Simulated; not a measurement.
The system is EuAl2Ge2.

```
Eu Ge Al
1.0
     4.21400    0.00000    0.00000
    -2.10700    3.64943    0.00000
     0.00000    0.00000    7.32000
Eu Ge Al
1 2 2
Cartesian
  0.0000 0.0000 0.0000
  2.1070 1.2165 5.3553
  0.0000 2.4330 1.9647
  2.1070 1.2165 2.6476
  0.0000 2.4330 4.6724
```

```yaml
Program: an electronic-structure code
Task: relaxation of cell and atoms
Functional: PBE
Dispersion: D4
Potentials_or_basis: built-in PAW
Cutoff: "420 eV (not typed: the program's choice for these potentials)"
k_mesh: 7 × 7 × 4
Occupations: fermi-dirac, width 0.05 eV
Spin: collinear spin, ferromagnetic start
Starting_moments: "[7.0, 0.0, 0.0, 0.0, 0.0] μB"
```

At the start: volume 22.51 Å³/atom.

Task: How do energy, volume and symmetry change on relaxing?

Result: It ends after 5 steps and the volume is 21.52 Å³/atom (-4.4 %); space group P-3m1 (No. 164, to 0.05 Å); moment 6.83 μB per cell.

Step by step:
| step | energy change (eV) | largest force (eV/Å) | volume (Å³) |
| --- | --- | --- | --- |
| 1 | 0.0000 | 0.3543 | 112.57 |
| 2 | -0.0938 | 0.0441 | 106.26 |
| 3 | -0.0971 | 0.0203 | 107.74 |
| 4 | -0.0973 | 0.0039 | 107.62 |
| 5 | -0.0959 | 0.0039 | 107.62 |

Final structure:
```cif
data_structure
_symmetry_space_group_name_H-M 'P 1'
_symmetry_Int_Tables_number 1
_cell_length_a 4.2129
_cell_length_b 4.2129
_cell_length_c 7.0014
_cell_angle_alpha 90.000
_cell_angle_beta 90.000
_cell_angle_gamma 120.000
_cell_volume 107.62
loop_
_atom_site_label
_atom_site_type_symbol
_atom_site_fract_x
_atom_site_fract_y
_atom_site_fract_z
_atom_site_occupancy
Eu1 Eu 0.00000 0.00000 0.00000 1
Ge1 Ge 0.66667 0.33333 0.73891 1
Ge2 Ge 0.33333 0.66667 0.26109 1
Al1 Al 0.66667 0.33333 0.36746 1
Al2 Al 0.33333 0.66667 0.63254 1
```

Caveat: the plane-wave basis is chosen anew once the cell has moved, so the energies of steps on either side of that aren't comparable; without U or exact exchange the f levels are misplaced, which can close gaps and shift moments and volumes; pairwise dispersion overbinds metals, which lowers pressure and volume.

The PBE+D4 cell relaxation behind this (5 atoms in its input) needed 56 s of wall time on 2 threads of Arm Neoverse V1, with a peak memory of 0.53 GiB. The command was `dft run input.yaml --threads 2 --pin off --max-ram 5632MiB --backend cpu --events-out ev --progress --plain --runs-dir out`. The host was shared with other jobs. The program was a development build.
